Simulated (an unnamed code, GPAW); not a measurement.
Equation of state of Ag3In under PBEsol

```cif
data_structure
_symmetry_space_group_name_H-M 'Pm-3m'
_symmetry_Int_Tables_number 221
_cell_length_a 4.1440
_cell_length_b 4.1440
_cell_length_c 4.1440
_cell_angle_alpha 90.000
_cell_angle_beta 90.000
_cell_angle_gamma 90.000
_cell_volume 71.16
loop_
_atom_site_label
_atom_site_type_symbol
_atom_site_symmetry_multiplicity
_atom_site_Wyckoff_symbol
_atom_site_fract_x
_atom_site_fract_y
_atom_site_fract_z
_atom_site_occupancy
In1 In 1 a 0.00000 0.00000 0.00000 1
Ag1 Ag 3 c 0.50000 0.50000 0.00000 1
```

The cell was scaled at fixed shape and fractions and run with the unnamed code, all-electron LAPW, scalar-relativistic; PBEsol, k mesh 7 × 7 × 7 on the cell of 4 atoms, fermi-dirac occupations of 0.05 eV, no spin polarisation, no spin-orbit coupling. Energies are those that the program minimises, any entropy of the smearing included. For a metal such a mesh isn't converged to the digits shown.

```csv
V (Å³/atom),energy over the lowest row (meV/atom)
16.7235,20.863
17.0793,8.157
17.4351,?
17.7910,0.000
18.1468,3.132
18.5026,10.251
18.8584,20.826
```

Problem. Fit the third-order Birch-Murnaghan form, give V0, B0 and B′, and predict the energy left open.

Solution. With y = (V0/V)^(2/3), E = E0 + (9 V0 B0/16) [(y - 1)³ B′ + (y - 1)² (6 - 4y)]. Least squares through the rows shown give V0 = 17.7185 Å³/atom, E0 = -0.092 meV, B0 = 105.4 GPa (1 eV/Å³ = 160.218 GPa) and B′ = 5.83, with a largest miss of 0.009 meV. At V = 17.4351 the form with these constants gives 1.455 meV; the run gave 1.455 meV an atom. Other set-ups at this level, from all their volumes (Å³/atom, GPa): GPAW, PAW data sets generated for this functional: V0 17.700, B0 105.9.

Wall times with 4 atoms in the input: PBEsol equation of state in the unnamed code, 77 s on 2 threads, on Arm Neoverse V2. The times give a sense of scale. The hosts were shared, so the times are rough. The unnamed code was a development build.
